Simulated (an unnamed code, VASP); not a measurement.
# Cross-check of Ga16As15HC (C-H pair in GaAs) between VASP and the unnamed code

One calculation is typed for both programs; each brings its own data sets. How far apart do they land? The cell is taken from a series of runs on this material, whose earlier steps may have relaxed, scaled, displaced or heated it; both programs get it as it stands.

Calculated with the unnamed code; plane waves, with VASP 6.6.1 beside it; HSE06.

In doubt: the hybrid run may have settled on a false gap or state (step 3), so the values of those runs are not to be relied on; a hybrid run on one k-point (step 3), which bears on gaps, levels and energies.

## (1) The structure

The cell holds 33 atoms: 16 Ga, 15 As, 1 C and 1 H. Cell: a = 9.950 Å, b = 9.950 Å, c = 9.950 Å, α = 109.5°, β = 109.5°, γ = 109.5°. It derives from GaAs (GaAs (F-43m)). Nearest the centre at fractional (0.793, 0.500, 0.500): H33 at 0.01 Å, C32 at 0.77 Å, Ga15 at 2.36 Å, Ga16 at 2.36 Å, Ga10 at 2.37 Å, Ga3 at 2.64 Å, As24 at 3.78 Å, As18 at 3.78 Å.

## (2) VASP: single point, HSE06

A single point takes one fixed geometry, so differences don't come from the geometry; what else differs is listed under the comparison.

Lines of VASP's logs that name or quote its potential files are left out.

The run reads the wave functions of an earlier VASP run, which isn't shown here.

INCAR

```
SYSTEM = Ga16As15HC
PREC = Accurate
ENCUT = 520
EDIFF = 1E-06
NELM = 100
ISMEAR = -1
SIGMA = 0.01
LREAL = Auto
ALGO = Normal
LHFCALC = .TRUE.
AEXX = 0.25
GGA = PE
HFSCREEN = 0.208
LASPH = .TRUE.
NBANDS = 167
PRECFOCK = Fast
LORBIT = 11
LWAVE = .FALSE.
LCHARG = .FALSE.
ISIF = 2
```

POSCAR

```
Ga16As15HC
1.0
   -5.7448161595      5.7448161595     -5.7448161595
    5.7448161595      5.7448161595      5.7448161595
    5.7448161595     -5.7448161595     -5.7448161595
Ga As C H
16 15 1 1
Direct
    0.0044111608      0.9991899436      0.9991194267
    0.9963968996      0.2464482634      0.7518716408
    0.0589071464      0.4996766129      0.4996046136
    0.9964053800      0.7519445695      0.2463796521
    0.2496278981      0.0051716180      0.7528412152
    0.2535269448      0.2480881099      0.4996088443
    0.2535140651      0.4996735584      0.2480087662
    0.2496333145      0.7529145527      0.0050980345
    0.5048998281      0.0001666880      0.4996068306
    0.5236240156      0.2871039805      0.2870373822
    0.5049021789      0.4996793251      0.0001030087
    0.5051199283      0.7512655091      0.7511978108
    0.7441426671      0.9941800381      0.2473468345
    0.7441334596      0.2474093288      0.9941101784
    0.7361944566      0.4996808199      0.7121748404
    0.7361892003      0.7122452216      0.4996074467
    0.9911500313      0.9881479259      0.7420768379
    0.0001119983      0.2428837725      0.4996093388
    0.0000982338      0.4996757024      0.2428126279
    0.9911530762      0.7421458014      0.9880744063
    0.2520494486      0.9982546376      0.4996082730
    0.2511731791      0.2510047333      0.2509329496
    0.2520482410      0.4996802899      0.9981811071
    0.2569094669      0.7564739940      0.7564004676
    0.5026923161      0.0112085765      0.2536096269
    0.5026828625      0.2536745161      0.0111331591
    0.4998506214      0.4996784743      0.7482884186
    0.4998397963      0.7483480388      0.4996015660
    0.7534739589      0.0010996063      0.0010320445
    0.7486843454      0.2572115287      0.7456081833
    0.7486904267      0.7456756559      0.2571393265
    0.7154325372      0.4996789981      0.4996118395
    0.7923217064      0.4996816320      0.4996135278
```

KPOINTS

```
Automatic mesh
0
Gamma
1 1 1
0 0 0
```

The projector-augmented-wave data sets are Ga_d, As, C and H (PBE family, release 64).

Command:

```sh
$ export OMP_NUM_THREADS=3
$ mpirun -np 1 vasp_gam
```

Numbers of over 12 decimals in the logs are rounded to 6 here.

The program printed:

```text
[banner, memory and clock lines left out]
running    1 mpi-ranks, on    1 nodes
[...]
Offloading initialized ...    1 GPUs detected
[...]
LDA part: xc-table for (Slater+PW92), standard interpolation
 found WAVECAR, reading the header
 POSCAR, INCAR and KPOINTS ok, starting setup
[...]
reading WAVECAR
 the WAVECAR file was read successfully
 initial charge from wavefunction
 entering main loop
       N       E                     dE             d eps       ncg     rms          rms(c)
DAV:   1    -0.157044242829E+03   -0.15704E+03   -0.12796E+01   460   0.230E+01    0.773E+00
DAV:   2    -0.157131728352E+03   -0.87486E-01   -0.21874E+00   388   0.650E+00    0.560E+00
DAV:   3    -0.157123978817E+03    0.77495E-02   -0.31661E-01   444   0.216E+00    0.364E+00
DAV:   4    -0.157114754487E+03    0.92243E-02   -0.21154E-02   436   0.611E-01    0.218E+00
[...]
DAV:  10    -0.157109493295E+03    0.10178E-04   -0.18865E-05   348   0.262E-02    0.664E-02
DAV:  11    -0.157109491432E+03    0.18628E-05   -0.71173E-06   324   0.192E-02    0.349E-02
DAV:  12    -0.157109491555E+03   -0.12344E-06   -0.29675E-06   244   0.133E-02
   1 F= -.15710949E+03 E0= -.15710949E+03  d E =-.585784E-11
```

Parts of OUTCAR (step 2):

```text
  Total       -7.4808625     -7.4816528     -7.4834335    -11.7012120    -11.6318940     11.7003498
  in kB      -15.8042487    -15.8059185    -15.8096804    -24.7202599    -24.5738171     24.7184385
  external PRESSURE =     -15.8066158 kB  Pullay stress =       0.0000000 kB

 POSITION                                       TOTAL-FORCE (eV/Angst)
 -----------------------------------------------------------------------------------
     11.45458      0.02575     -0.02494        -0.007312      0.002436     -0.002508
      0.01105      2.82055     -8.62768         0.006745     -0.008760     -0.010545
      5.40228      0.33882     -0.33800         0.014481     -0.012838      0.012290
      0.01102      8.62854     -2.81979         0.006695      0.010060      0.009086
      2.92058     -2.86116     -5.72929         0.009268      0.010112      0.006185
      2.83892      0.01153     -2.90141        -0.010175      0.028097     -0.010878
      2.83891      2.90216     -0.01062        -0.010188      0.010728     -0.028107
      2.92055      5.73017      2.86197         0.009571     -0.006591     -0.010689
     -0.02945      0.03136     -5.76975        -0.001870      0.007952     -0.002366
      0.29021      3.00851     -3.00774         0.113364      0.024689     -0.025003
     -0.02941      5.77054     -0.03060        -0.001677      0.002297     -0.008092
      5.72955      2.90221     -2.90143        -0.026902      0.011572     -0.011127
      2.85738      8.56538      0.01546        -0.009298     -0.009031      0.006339
      2.85739     -0.01475     -8.56457        -0.009625     -0.006252      0.008722
[...]
-----------------------------------------------------------------------------------
    total drift:                               -0.053560      0.027881     -0.020547

  FREE ENERGIE OF THE ION-ELECTRON SYSTEM (eV)
  ---------------------------------------------------
  free  energy   TOTEN  =      -157.1094915553 eV

  energy  without entropy=     -157.1094915553  energy(sigma->0) =     -157.10949156

[... 3 further parts left out ...]
[key lines of the parts left out:]
E-fermi :   3.1554
```

The run ends at a pressure of -1.58 GPa, with forces up to 31 eV/Å.

(Part 1 of 2 ends here.)

[Lines on the potential files, build, host, timing and source positions are cut from VASP's logs without a mark.]

[Logs are printed without paths, hosts, clocks, repeated set-up lines and the standing remarks that a program may print on its own settings, such as how far it seeks lower states.]

[Hosts, paths, dates, database ids (printed as entryN), source tags and the programs' standing remarks are cut or masked in the printed files.]

[VASP runs that did not converge can be left out without a line of their own.]
